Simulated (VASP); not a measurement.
The system is Si.

```
Si
1.0
     0.00000    2.72185    2.72185
     2.72185    0.00000    2.72185
     2.72185    2.72185    0.00000
Si
2
Direct
  0.50000 0.50000 0.50000
  0.75000 0.75000 0.75000
```

* Program: VASP 6.6.1
* Task: relaxation of cell and atoms
* Functional: revPBE
* Potentials or basis: VASP PAW PBE potentials, release 64 (Si)
* Cutoff: 600 eV
* k mesh: 8 × 8 × 8
* Occupations: fermi-dirac, width 0.05 eV
* Spin: no spin polarisation

At the start: pressure 2.3 GPa; volume 20.16 Å³/atom.

**Question.** Where does the relaxation end?

**Answer.** Over 3 steps the energy falls by 3.7 meV/atom and the volume is 20.68 Å³/atom (+2.6 %); space group Fd-3m (No. 227, to 0.05 Å).

Step by step:
| step | energy change (eV) | largest force (eV/Å) | pressure (GPa) | volume (Å³) |
| --- | --- | --- | --- | --- |
| 1 | 0.0000 | 0.0000 | 2.33 | 40.33 |
| 2 | -0.0043 | 0.0000 | -1.38 | 42.06 |
| 3 | -0.0073 | 0.0000 | 0.01 | 41.37 |

Final structure:
```cif
data_structure
_symmetry_space_group_name_H-M 'P 1'
_symmetry_Int_Tables_number 1
_cell_length_a 3.8820
_cell_length_b 3.8820
_cell_length_c 3.8820
_cell_angle_alpha 60.000
_cell_angle_beta 60.000
_cell_angle_gamma 60.000
_cell_volume 41.37
loop_
_atom_site_label
_atom_site_type_symbol
_atom_site_fract_x
_atom_site_fract_y
_atom_site_fract_z
_atom_site_occupancy
Si1 Si 0.50000 0.50000 0.50000 1
Si2 Si 0.75000 0.75000 0.75000 1
```

Caveat: the PAW data sets were made with another functional, which shifts forces and pressure a little.

The revPBE cell relaxation behind this (2 atoms in its input) took 17 s of wall time on one MPI rank of Intel Xeon Platinum 8375C (Ice Lake). Command: `mpirun -np 1 vasp_std > vasp.out`. The host was shared with other jobs.
